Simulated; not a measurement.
input.yaml

```yaml
crystal:
  lattice:
    - [0.0, 3.1540032, 3.1540032]
    - [3.1540032, 0.0, 3.1540032]
    - [2.8084032, 2.8084032, 0.3456]
  atoms:
    - { symbol: H, position: [0.0, 0.0, 0.0] }
    - { symbol: Br, position: [0.5, 0.5, 0.5] }
basis:
  ecutwfc: 420
kpoints:
  mp_grid: { grid: [12, 12, 12] }
hamiltonian:
  xc: pbe
scf:
  occupations: { method: gaussian, width: 0.1 }
output:
  forces: true
  stress: true
  eigenvalues: true
  populations: true
```

It can be run as
```bash
dft run input.yaml --threads 1 --pin off --backend cpu --events-out ev --progress --plain --runs-dir out  # memory cap (--max-ram) not shown
```

These are results of DFT PBE, scalar-relativistic, plane waves, PAW, not measurements.

From the run's log, abridged (final results; tables in files aren't shown):

```
SCF 1 converged in 9 iterations: F = -2796.355065 eV  dr2 = 9.07e-9
SCF converged after 9 iterations
Free energy (F): -2796.355065 eV
Harris-Foulkes:  -2796.355065 eV  (|F-HF|=6.86e-9)
Internal energy: -2796.350212 eV  (E = F + TS)
E sigma→0 (E₀):  -2796.352639 eV
Entropy (-TS):   -0.004853 eV (-2.427 meV/atom)
Fermi energy:    -1.136948 eV
--- Per-component energies (eV) ---
  E_band       = -41.939137
  E_kinetic    = 138.031311
  E_local      = -257.812536  (includes V_loc(G=0)·N_el)
  E_nonlocal   = 70.652936
  E_hartree    = 63.712783
  E_xc         = -268.013727
  E_vxc        = -108.069861  (∫ρ·V_xc dr)
  E_paw        = -2247.101818  (= ΣΔE_a)
  E_vpaw       = -12.164682  (= ΣTr[D̂ρ^β])
  E_aug_tail   = -0.000647  (compensation charges beyond the density's cutoff)
  E_ewald      = -295.818514
  E_smearing   = -0.004853  (= −TS)
--- Forces (eV/Å), atoms counted from 1 ---
  atom   1  H      0.00000000     0.00000000     0.00000000
  atom   2  Br     0.00000000     0.00000000     0.00000000
--- Stress (GPa, compression-positive) ---
       -6.444919       1.212722      -1.212722
        1.212722      -6.444919      -1.212722
       -1.212722      -1.212722      -6.444919
  P = ⅓ Tr σ = -6.4449 GPa (-64.449 kbar)
--- Band table (eV; the first three rows and the last of 189) ---
  k-point 0: bands = ["-14.3872", "-1.8241", "-1.4123", "-1.4123", "-1.0116", "8.3434", "9.3249", "9.3249"]
  k-point 1: bands = ["-14.3641", "-2.0829", "-1.4384", "-1.4384", "-0.8038", "8.2797", "9.4615", "9.4615"]
  k-point 2: bands = ["-14.3000", "-2.5413", "-1.5073", "-1.5073", "-0.4918", "8.0018", "9.5804", "9.5804"]
  k-point 188: bands = ["-14.1057", "-3.4538", "-2.0276", "-1.8668", "-0.1299", "7.6706", "9.0417", "9.6006"]
--- Löwdin populations: 2 sites ---
  site symbol q [e]
     0      H      0.8592
     1     Br      7.1297
  spilling = 0.001388 (of n_electrons = 8.000000)
```

The run converged.

Cost: the PBE single point behind this (2 atoms in its input) took 1.9 s (wall time) on one thread (processor not recorded). The program was a development build.
